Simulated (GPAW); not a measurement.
## PbSe (Clausthalite): equation of state with vdW-DF

The system is PbSe (Clausthalite).

```xyz
2
Lattice="0.0000 3.0606 3.0606 3.0606 0.0000 3.0606 3.0606 3.0606 0.0000" Properties=species:S:1:pos:R:3 pbc="T T T"
Pb    0.0000    0.0000    0.0000
Se    3.0606    3.0606    3.0606
```

| Property | Result |
| --- | --- |
| Program | GPAW 26.7.0 |
| Task | equation of state |
| Functional | vdW-DF |
| Potentials or basis | GPAW PAW data sets (gpaw-data 1.2.1) |
| Cutoff | 600 eV |
| Basis | pw |
| k mesh | 6 × 6 × 6 |
| Occupations | fermi-dirac, width 0.05 eV |
| Spin | no spin polarisation |

```
Equilibrium volume : 31.79 Å³/atom (rough: see the caveat)
Bulk modulus       : 41 GPa (rough)
```

Energy against volume, from the lowest point:
```csv
volume (Å³/atom),energy (meV/atom)
26.951,120.33
27.524,87.78
28.097,60.92
28.671,39.18
29.244,22.07
29.818,9.19
30.391,0.00
```

Run time: 81 s on 1 thread of Arm Neoverse V1, with other jobs on the host, peak memory 0.35 GiB.

Caveat: the minimum lies near or beyond the end of the volumes run; the PAW data sets were made with another functional, which shifts forces and pressure a little. The run has no spin-orbit coupling, so splittings on Pb are missing.
